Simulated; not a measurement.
## What U does to NiO2 (C2/m)

```yaml
crystal:
  lattice:
    - [2.43770, -1.40705, 0.00000]
    - [2.43770, 1.40705, 0.00000]
    - [-1.60732, 0.00000, 4.52531]
  atoms:
    - { symbol: Ni, position: [0.00000, 0.00000, 0.00000] }
    - { symbol: O, position: [0.73800, 0.73800, 0.23100] }
    - { symbol: O, position: [0.26200, 0.26200, 0.76900] }
```

The geometry is a structure as deposited in COD, held fixed and not relaxed.

The runs share r²SCAN, 12×12×7 k mesh, Fermi–Dirac smearing of 0.05 eV. PAW means the program on its default frozen-core files; LAPW is all-electron LAPW. Site moments are integrated in spheres about the atoms, whose radii differ between the methods. Start moments of the first PAW run (μB): Ni1 1.5.

U is Dudarev's effective value on Löwdin-orthogonalised free-atom orbitals with fully localised double counting, unless a row says otherwise (a row with U and J takes Liechtenstein's form); the search for lower states is left at its default. Gaps are Kohn–Sham gaps on the k mesh over both spins.

Without U, PAW counts the shell on its file's own orbitals, so that entry can be offset from the others.

```tsv
run	largest site moment PAW (μB)	largest site moment LAPW (μB)	gap PAW (eV)	gap LAPW (eV)	Ni d electrons PAW	electrons LAPW	P PAW (GPa)	P LAPW (GPa)
no U	0.00	0.00	1.17	1.17	8.22	8.13	-18.4	-18.4
U = 2 eV on Ni d	0.00	–	1.31	–	8.13	–	-18.2	–
U = 4 eV on Ni d	0.80	0.91	metal	metal	8.12	8.11	-10.7	-9.4
U = 6 eV on Ni d	1.17	1.26	metal	metal	8.09	8.09	-1.1	-0.2
U = 4 eV on Ni d, standard search for lower states	0.80	–	metal	–	8.12	–	-10.7	–
```

Give the eigenvalues of the occupation matrix of Ni1 d for «U = 6 eV on Ni d» by PAW.

Majority spin: 0.83, 0.85, 0.99, 0.99, 0.99. Minority spin: 0.21, 0.23, 1.00, 1.00, 1.00.

The PAW files were made with PBE; the program remakes their cores once for the run's functional and then keeps them frozen. This cell lies far from its zero-pressure volume, so the numbers describe the cell as given rather than the relaxed compound. In at least one run the program's final test of stability wasn't made or came to no verdict. r²SCAN is known to give itinerant transition metals moments and polarisation energies that are too large. These are results for the start and cell typed. The real compound can order otherwise, in a larger cell, or not at all, since semilocal functionals at zero temperature often overstate magnetism.

Time and hardware: 8 timed runs behind this (inputs of 3 atoms) needed 53 s to 22 min of wall time each (median 7.1 min), on 2 threads of Arm Neoverse V1. Launch command: `dft run input.yaml --threads 2 --pin off --max-ram 6144MiB --backend cpu --events-out ev --progress --plain --runs-dir out`. The hosts were shared, and the program was a development build.
